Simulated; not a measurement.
Runs of the program on MnSb. Symmetry: P6_3/mmc, No. 194, hexagonal system. Conventional cell: a = 4.150 Å, b = 4.150 Å, c = 5.780 Å, α = 90.00°, β = 90.00°, γ = 120.00°. Sb (site symmetry -6m2) has 6 Mn at 2.80 Å as nearest neighbours. Mn (site symmetry -3m) is surrounded by 6 Sb at 2.80 Å and 2 Mn at 2.89 Å.

```csv
spin,fixed moment (μB),pressure (GPa),moment (μB)
"collinear, ferromagnetic start",4.0,(a),4.00
"collinear, ferromagnetic start",16.0,39.6,16.00
"collinear, ferromagnetic start",8.0,(b),8.00
"collinear, ferromagnetic start",2.0,-18.6,2.00
"collinear, program default start",0.0,-20.1,0.00
"collinear, ferromagnetic start",10.0,6.8,10.00
"collinear, ferromagnetic start",12.0,16.6,12.00
"collinear, ferromagnetic start",6.0,-9.7,6.00
```

Alike in all rows: task single point; level PBEsol; potentials or basis built-in PAW; cell as given; k mesh 6 × 6 × 4; cutoff (eV) 420; smearing fermi-dirac 0.05 eV.

Problem. Estimate the missing entries.

Solution. (a) -15.4; (b) -2.0.

Caveats: the total moment is fixed, so each spin has its own Fermi level; the PAW data sets come from PBE, with cores solved anew for the run's functional, which leaves a small shift of forces and pressure; the thresholds are loose for stress; the pressure on the cell as given is tens of GPa (some runs).

Timing: 8 timed runs behind this (PBEsol single point; inputs of 4 atoms) took 1.2 to 2.3 s of wall time each (median 1.8 s), on 2 threads of AMD EPYC 9R45 (Zen 5). Launch command: `dft run input.yaml --threads 2 --pin off --max-ram 5632MiB --backend cpu --events-out ev --progress --plain --runs-dir out`. The hosts were shared with other jobs. The program was a development build.
